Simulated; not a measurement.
**In5AgTe8 — In-115 NMR of the central transition**

Cell: a computed structure from the Materials Project (it need not be an observed phase), taken as it stands.

```cif
data_In5AgTe8
_symmetry_space_group_name_H-M 'P-42m'
_symmetry_Int_Tables_number 111
_cell_length_a 6.2882
_cell_length_b 6.2882
_cell_length_c 12.7753
_cell_angle_alpha 90.000
_cell_angle_beta 90.000
_cell_angle_gamma 90.000
loop_
_atom_site_label
_atom_site_type_symbol
_atom_site_symmetry_multiplicity
_atom_site_Wyckoff_symbol
_atom_site_fract_x
_atom_site_fract_y
_atom_site_fract_z
In1 In 4 m 0.0000 0.5000 0.2557
In4 In 1 d 0.5000 0.5000 0.0000
Ag Ag 1 c 0.0000 0.0000 0.5000
Te7 Te 4 n 0.7311 0.2689 0.3859
Te8 Te 4 n 0.2272 0.7728 0.8862
```

One atom of each set is listed.

All values are calculated (DFT, PBE, plane waves and PAW, scalar-relativistic, 420 eV cutoff, Γ-centred 5×5×3 k-points, Fermi–Dirac smearing 0.02 eV), not measured.

In-115 has I = 9/2 and Q = 772.0 mb (Pyykkö 2018); at 23.5 T its Larmor frequency is ν₀ = 220.6 MHz (from the bare nuclear moment; shielding lowers the observed one by a per cent or two). Only the quadrupole interaction is simulated: positions count from each site's isotropic chemical shift, and shift anisotropy, dipolar and J coupling are left out.

Problem. Simulate the second-order pattern (static powder, Gaussian broadening 40 kHz) of site In1 (4 Te at 2.78–2.88 Å).

Solution. The calculation gives C_Q = -110 MHz and η = 0.91, so ν_Q = 4.60 MHz and the centre of gravity lies at -444 ppm (-98.0 kHz).

offset (kHz), height and a bar:
```
   -529.9          0 
   -494.5         10 ###
   -459.0         25 ########
   -423.5         28 ########
   -388.1         30 #########
   -352.6         31 #########
   -317.2         33 ##########
   -281.7         35 ##########
   -246.3         38 ###########
   -210.8         41 ############
   -175.4         44 #############
   -139.9         49 ###############
   -104.5         56 #################
    -69.0         68 ####################
    -33.5         90 ###########################
      1.9        100 ##############################
     37.4         88 ##########################
     72.8         49 ###############
    108.3         32 #########
    143.7         28 ########
    179.2         26 ########
    214.6         23 #######
    250.1          9 ###
    285.5          0
```

Without spin–orbit coupling the gradients at and beside Te can be off by some per cent, at some sites by more. With a gap of 0.4 eV on this mesh, the gradients can still move by some per cent as the k-mesh gets denser.

The run took 2.6 min of wall time (2.6 min of CPU time) and 1.1 GiB at its peak, on 1 thread of Arm Neoverse V1 (aarch64; 28 cores open to the job, memory cap 2.5 GiB, no GPU), a shared host with a load of 0.9 a core.
